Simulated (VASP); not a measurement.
# Relaxation of the cell: assorted systems

PBE, VASP 6.6.1. Relaxation passes: 2. Cutoff, mesh and other numerical settings are chosen for each system.

| System | Space group | Volume (Å³) |
|---|---|---|
| AlN | P6_3mc | 42.457 |
| SnO₂ | R-3m | ? |
| Al | P6_3/mmc | 33.146 |
| Si | P6_3/mmc | 81.758 |
| TlCl | Pm-3m | 58.954 |
| Sc | P6_3/mmc | 48.560 |
| ScAl₃ | Pm-3m | 68.920 |

What does the same calculation give for SnO₂?

## Answer

Volume (Å³): 43.338.

## Input for ScAl₃ (Pm-3m)

INCAR.step1:
```
GGA = PE
ISMEAR = 1
SIGMA = 0.1
LWAVE = F
LCHARG = F
NSW = 60
PREC = Accurate
LASPH = T
LREAL = F
ALGO = Normal
EDIFF = 1E-7
NELM = 120
GGA_COMPAT = F
IBRION = 2
ISIF = 3
EDIFFG = -0.005
NELMIN = 4
ENCUT = 570
```

INCAR.step3, as INCAR.step1 but for:
```
- NSW = 60
- IBRION = 2
- ISIF = 3
- EDIFFG = -0.005
- NELMIN = 4
+ ISIF = 2
```

KPOINTS:
```
k-points
0
Gamma
  8 8 8
```

POSCAR.step1:
```
ScAl3
1.0
    4.0878065700      0.0000000000      0.0000000000
    0.0000000000      4.0878065700      0.0000000000
    0.0000000000      0.0000000000      4.0878065700
Sc Al
1 3
Direct
    0.0000000000      0.0000000000      0.0000000000
    0.5000000000      0.5000000000      0.0000000000
    0.0000000000      0.5000000000      0.5000000000
    0.5000000000      0.0000000000      0.5000000000
```

Commands (each step's output is kept before the next begins):
```
cat potpaw_PBE.64/Sc_sv_GW/POTCAR potpaw_PBE.64/Al_GW/POTCAR > POTCAR
cp INCAR.step1 INCAR
cp POSCAR.step1 POSCAR
mpirun -np 1 vasp_std > vasp.out
cp CONTCAR POSCAR
mpirun -np 1 vasp_std > vasp.out
cp CONTCAR POSCAR
cp INCAR.step3 INCAR
mpirun -np 1 vasp_std > vasp.out
```

Cost: 7 timed runs behind this (PBE cell relaxation; inputs of 2 to 4 atoms) took 46 s to 5.5 min of wall time each (median 83 s), on 1 to 2 MPI ranks of various AMD EPYC and Intel Xeon processors. The hosts were shared with other jobs.
